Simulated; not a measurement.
**CaC2: the gap under strain**

CaC2, Immm, a = 3.778 Å, b = 4.871 Å, c = 5.330 Å. The structure is a Materials Project entry; whether it is the stable form wasn't checked. The program: r2SCAN, PAW, 500 eV, Γ-centred 6×6×4 mesh on 6 atoms, Gaussian smearing 0.02 eV; no spin polarisation. Series: uniaxial strain along a, with b, c and atoms relaxed; x is the strain in per cent. The gap is sought over the whole zone.

| x (%) | gap y (eV) |
| --- | --- |
| -4.5 | ? |
| -3.0 | 2.700 |
| -1.5 | 2.727 |
| 0.0 | 2.750 |
| 1.5 | 2.770 |
| 3.0 | 2.788 |

Problem. Fit y = E0 + c1 x + c2 x² to the other rows, give the deformation potential for this strain, and predict the missing gap.

Solution. Least squares on the rows shown. y = 2.7500 + 0.014600 x − 0.00066667 x². The deformation potential is 100 c1 = 1.46 eV per unit strain. At x = -4.5 the fit asked for gives 2.671 eV. The run gave 2.610 eV, so the fit is 0.061 eV too high, 34 % of the span of the series, against an rms of 0.0003 eV on the fitted rows. The row lies outside the fitted range. With a term in x³ added, a fit to the same known rows predicts 2.668 eV, no real gain. The records add, with no proof that it causes the miss: a band edge sits at another point of the zone than in the run one row down.

Semilocal functionals give gaps under the measured ones; changes of the gap mostly carry over better.

Cost: 12 of the runs behind this (inputs of 6 atoms) needed 13 s to 2.4 min of wall time each (median 78 s), on one thread (processor not recorded). Among them: r2SCAN single point, 13 s; r2SCAN cell relaxation (5 runs), 1.9 to 2.4 min each. This isn't a like-for-like benchmark. The program was a development build.
